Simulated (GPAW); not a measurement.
# NiO2 (P-3m1) in GPAW: single point with PBE+U

Aim: the single point of NiO2 with PBE+U.

Everything below comes from runs of GPAW 26.7.0. Logs are shortened: lines on timing, memory, paths and dates and some standing lists are left out, and cuts for length are marked. The log counts tension as positive stress, the text compression.

**1. Starting point**

The structure is trigonal, space group P-3m1 (No. 164). The conventional cell has a = 2.799 Å, b = 2.799 Å, c = 4.618 Å, α = 90.00°, β = 90.00°, γ = 120.00°. Ni (site symmetry -3m) has 6 O at 1.88 Å as nearest neighbours. Around O (site symmetry 3m) lie 3 Ni at 1.88 Å.

The cell comes from a database or a generator and needn't be the stable form of this composition.

**2. Single point, PBE+U**

run.py

```python
from ase import Atoms
from ase.dft.bandgap import bandgap
from ase.io import write
from ase.units import GPa
from gpaw import GPAW, PW

atoms = Atoms(['Ni', 'Ni', 'O', 'O', 'O', 'O'],
              cell=[[1.3993909325, 2.4238161948, 0.0],
                    [-4.1981727975, 2.4238161948, 0.0],
                    [0.0, 0.0, 4.618273]],
              scaled_positions=[[0.0, 0.0, 0.5],
                                [0.5, 0.5, 0.5],
                                [0.5, 0.1666666667, 0.293961],
                                [0.0, 0.6666666667, 0.293961],
                                [0.5, 0.8333333333, 0.706039],
                                [0.0, 0.3333333333, 0.706039]],
              pbc=True)

calc = GPAW(mode=PW(800),
            xc='PBE',
            kpts={'size': (7, 4, 5), 'gamma': True},
            occupations={'name': 'fermi-dirac', 'width': 0.05},
            setups={'Ni': ':d,6.0'},
            nbands=48,
            convergence={'density': 1e-05, 'energy': 1e-05},
            maxiter=150,
            txt='gpaw.txt')
atoms.calc = calc
energy = atoms.get_potential_energy()
forces = atoms.get_forces()
stress = atoms.get_stress()
calc.write('gs.gpw')
write('result.traj', atoms)
print(f'Energy: {energy:.6f} eV')
print('Forces (eV/A):')
print(forces.round(4))
print('Stress (GPa):', (stress / GPa).round(3))
print('Fermi level:', round(calc.get_fermi_level(), 4), 'eV')
print(f'Gap: {bandgap(calc)[0]:.4f} eV, direct: {bandgap(calc, direct=True)[0]:.4f} eV')
```

Potentials or basis: GPAW PAW data sets (gpaw-data 1.2.1), pw.

Started as:

```
> OMP_NUM_THREADS=1 python run.py
```

gpaw.txt:

```text
__  _  _
 | _ |_)|_||  |
 |__||  | ||/\| - 26.7.0

Input parameters:
  mode=PW(ecut=800.0),
  convergence={'density': 1e-05, 'energy': 1e-05},
  kpts=MonkhorstPack(size=(7, 4, 5), gamma=True),
  maxiter=150,
  nbands=48,
  occupations=Occupations(name='fermi-dirac', width=0.05),
  setups={'Ni': ':d,6.0'},
  xc=XC(name='PBE')

Diagonalizing LCAO Hamiltonian
Converting LCAO to pw mode

         O

           ONi
              Ni
        O      O

Atoms  # Å, Bohr magnetons
|   | symbol |         x |        y |        z |    initial magnetic moments |
|---|--------|-----------|----------|----------|-----------------------------|
| 0 |     Ni |  0.000000 | 0.000000 | 2.309137 | ( 0.0000,  0.0000,  0.0000) |
| 1 |     Ni | -1.399391 | 2.423816 | 2.309137 | ( 0.0000,  0.0000,  0.0000) |
| 2 |      O | -0.000000 | 1.615877 | 1.357592 | ( 0.0000,  0.0000,  0.0000) |
| 3 |      O | -2.798782 | 1.615877 | 1.357592 | ( 0.0000,  0.0000,  0.0000) |
| 4 |      O | -2.798782 | 3.231755 | 3.260681 | ( 0.0000,  0.0000,  0.0000) |
| 5 |      O | -1.399391 | 0.807939 | 3.260681 | ( 0.0000,  0.0000,  0.0000) |

Unit cell  # Å
| periodic |         x |        y |        z |  lengths |    angles |
|----------|-----------|----------|----------|----------|-----------|
|      yes |  1.399391 | 2.423816 | 0.000000 | 2.798782 | 90.000000 |
|      yes | -4.198173 | 2.423816 | 0.000000 | 4.847632 | 90.000000 |
|      yes |  0.000000 | 0.000000 | 4.618273 | 4.618273 | 90.000000 |

Number of symmetries: 4
Symmetry operations  # r_c * U_cc + t_c -> r_c
|   | kind |            matrix            |
|---|------|------------------------------|
| 0 |  E   |  1, 0, 0,  0, 1, 0,  0, 0, 1 |
| 1 |  C2  |  1, 0, 0,  0,-1, 0,  0, 0,-1 |
| 2 |  σ   | -1, 0, 0,  0, 1, 0,  0, 0, 1 |
| 3 |  i   | -1, 0, 0,  0,-1, 0,  0, 0,-1 |

BZ-sampling:
  Number of BZ points: 140
  Number of IBZ points: 44

  Monkhorst-Pack size: [7, 4, 5]
  Monkhorst-Pack shift: [0.0, 0.125, 0.0]

K-points  # in reciprocal-cell coordinates
|     |                                coordinates |     weight |
|-----|--------------------------------------------|------------|
|   0 | (  0.00000000,   0.00000000,   0.00000000) | 0.00714286 |
|   1 | (  0.00000000,   0.00000000,   0.20000000) | 0.01428571 |
|   2 | (  0.00000000,   0.00000000,   0.40000000) | 0.01428571 |
|   3 | (  0.00000000,   0.25000000,  -0.40000000) | 0.01428571 |
|   4 | (  0.00000000,   0.25000000,  -0.20000000) | 0.01428571 |
|   5 | (  0.00000000,   0.25000000,   0.00000000) | 0.01428571 |
|   6 | (  0.00000000,   0.25000000,   0.20000000) | 0.01428571 |
|   7 | (  0.00000000,   0.25000000,   0.40000000) | 0.01428571 |
|   8 | (  0.00000000,   0.50000000,   0.00000000) | 0.00714286 |
|   9 | (  0.00000000,   0.50000000,   0.20000000) | 0.01428571 |
| ... |                                            |            |
|  43 | (  0.42857143,   0.50000000,   0.40000000) | 0.02857143 |

Plane wave coefficients: 3266
Cutoff: 800.0 eV

Spin-components: 1 (collinear spins)
Bands:           48
Projectors:      32
Spin-degeneracy: 2
Datatype:        complex128

Parallelization:
  kpt:    1
  domain: 1
  band:   1

Density:
  Valence electrons: 56.0
  Components: 1
  Grid points: [20 32 32]
  Charge: 0.0  # |e|

Potential:
  Grid points: [20 32 32]

species:
  Ni:
    name:    Nickel
    Z:       28.0
    valence: 16
    core:    12
    charge:  0.0  # [|e|]
    Hubbard: {U: 6.0,  # eV
              l: 2,
              scale: True}
    compensation charges:
      type: gauss
      rc: 0.36  # [Å]
      lmax: 2
    cutoffs:
      filter: 2.14  # [Å]
      core: 1.98  # [Å]
    projectors
    | kind |    occ | energy [eV] | rcut [Å] |
    |------|--------|-------------|----------|
    |   4s |  2.000 |      -5.642 |    1.164 |
    |   3p |  6.000 |     -71.394 |    1.207 |
    |   4p |  0.000 |      -1.226 |    1.207 |
    |   3d |  8.000 |      -8.875 |    1.138 |
    |    s |        |      21.570 |    1.164 |
    |    d |        |      18.337 |    1.138 |

    Using partial waves for Ni as LCAO basis

  O:
    name:    Oxygen
    Z:       8.0
    valence: 6
    core:    2
    charge:  0.0  # [|e|]
    compensation charges:
      type: gauss
      rc: 0.21  # [Å]
      lmax: 2
    cutoffs:
      filter: 1.17  # [Å]
      core: 0.83  # [Å]
    projectors
    | kind |    occ | energy [eV] | rcut [Å] |
    |------|--------|-------------|----------|
    |   2s |  2.000 |     -23.961 |    0.688 |
    |   2p |  4.000 |      -9.029 |    0.598 |
    |    s |        |       3.251 |    0.688 |
    |    p |        |      18.182 |    0.598 |
    |    d |        |       0.000 |    0.619 |

    Using partial waves for O as LCAO basis

Reference energy: -90899.406099  # eV

eigensolver:
  PPCG
  Converge bands: occupied
  niter=2

density mixing:
  MSR1-Mixer
  Pratt-step length: 0.05
  Maximum mixing coefficient: 0.75
  Old densities: 10
  SVD Regularization: 0.005
  Good broyden scale: 1.0
  Trust region scale: 1.0
  Backstep threshold: 4.0
  History deletion threshold: 6.0
  Fourier metric: weight=20.0, sigma=0.015

occupation numbers:
  Fermi-Dirac:
    width: 0.0500  # eV

poisson solver:
  ecut: 6400.0  # eV

xc functional:
  name: PBE with 2 nearest neighbor stencil

convergence criteria:
- Maximum integral of absolute [dens]ity change: 1e-05 electrons / valence electron
- Maximum [total energy] change in last 3 cyles: 1e-05 eV / valence electron
- Maximum integral of absolute [eigenst]ate change: 4e-08 eV^2 / valence electron
maximum number of iterations: 150

SCF iterations
|iter     | |      energy | eigst |  dens |
|---------|-|-------------|-------|-------|
|iter:   1| |  -31.820858 | +0.61 |       |
|iter:   2| |  -31.846963 | -1.14 | -1.23 |
|iter:   3| |  -32.443591 | -2.13 | -1.32 |
|iter:   4| |  -33.277833 | -1.90 | -1.55 |
|iter:   5| |  -33.547836 | -2.74 | -1.96 |
|iter:   6| |  -33.605200 | -3.50 | -2.36 |
|iter:   7| |  -33.599282 | -4.26 | -2.42 |
|iter:   8| |  -33.601593 | -4.58 | -2.87 |
|iter:   9| |  -33.601911 | -5.90 | -3.37 |
|iter:  10| |  -33.601920c| -6.24 | -3.44 |
|iter:  11| |  -33.601926c| -6.44 | -3.88 |
|iter:  12| |  -33.601927c| -7.82c| -4.46 |
|iter:  13| |  -33.601927c| -8.19c| -4.54 |
|iter:  14| |  -33.601927c| -7.61c| -5.23c|

Converged in 14 steps
Energy contributions relative to reference atoms: (reference = -90899.406099)

Energy contributions:
  Kinetic:          53.453036
  Coulomb:         -51.624750
  Zero:              0.840095
  External:          0.000000
  Xc:              -36.270308
  Entropy:          -0.000000
  Spinorbit:         0.000000
  ----------------------------
  Free energy:     -33.601927
  Extrapolated:    -33.601927

dipole moment: (-2.033394, -23.766360, 0.000004)  # |e|*Ang

Fermi level: 3.405
Eigenvalues  # (at kpt = [0.000, 0.000, 0.000])
| band index |      eig [eV] | occ [0-2] |
|------------|---------------|-----------|
|          0 |       -61.052 |     2.000 |
|        ... |               |           |
|         20 |        -0.341 |     2.000 |
|         21 |         0.413 |     2.000 |
|         22 |         0.923 |     2.000 |
|         23 |         0.984 |     2.000 |
|         24 |         1.152 |     2.000 |
|         25 |         2.100 |     2.000 |
|         26 |         2.100 |     2.000 |
|         27 |         2.423 |     2.000 |
|         28 |         4.760 |     0.000 |
|         29 |         5.385 |     0.000 |
|         30 |         5.424 |     0.000 |
|         31 |         5.424 |     0.000 |
|         32 |        10.860 |     0.000 |
|         33 |        14.283 |     0.000 |
|         34 |        15.663 |     0.000 |
|         35 |        16.419 |     0.000 |
|        ... |               |           |
|         47 |        27.146 |     0.000 |

Gap: 1.537 eV
Transition (v -> c):
  (s=0, k=16, n=27, [0.14, 0.25, 0.00]) -> (s=0, k=25, n=28, [0.29, 0.25, -0.40])
Direct/indirect transitions are different
Direct gap: 1.700 eV
Transition at: (s=0, k=9, n=27, [0.00, 0.50, 0.20])

Forces  # eV/Ang
|        x |        y |        z |
|----------|----------|----------|
|  0.00000 | -0.00000 |  0.00000 |  # Ni   0
|  0.00000 | -0.00000 |  0.00000 |  # Ni   1
| -0.00040 |  0.00023 | -0.14071 |  # O    2
| -0.00040 |  0.00023 | -0.14072 |  # O    3
|  0.00040 | -0.00023 |  0.14071 |  # O    4
|  0.00040 | -0.00023 |  0.14072 |  # O    5

Stress tensor  # eV/Ang^3
|         x |         y |         z |
|-----------|-----------|-----------|
| -0.021257 |  0.000063 |  0.000024 |
|  0.000063 | -0.021185 | -0.000014 |
|  0.000024 | -0.000014 | -0.020059 |

# Writing to gs.gpw (mode='')
```

It took 2.5 min on 1 thread of Arm Neoverse V1, shared host; peak memory 0.3 GiB.

What came out:

- Free energy: -33.6019 eV
- Pressure: 3.3 GPa
- Largest force: 0.141 eV/Å
- Band gap on the k mesh: 1.54 eV

Forces in eV/Å, atoms in the order of the input:
```
Ni   0.000  0.000  0.000
Ni   0.000  0.000  0.000
O    0.000  0.000 -0.141
O    0.000  0.000 -0.141
O    0.000  0.000  0.141
O    0.000  0.000  0.141
```

Caveat: the stock nickel data set gives pressures a few GPa off other programs; an odd mesh through Γ misses points on the zone boundary, where band edges often lie.
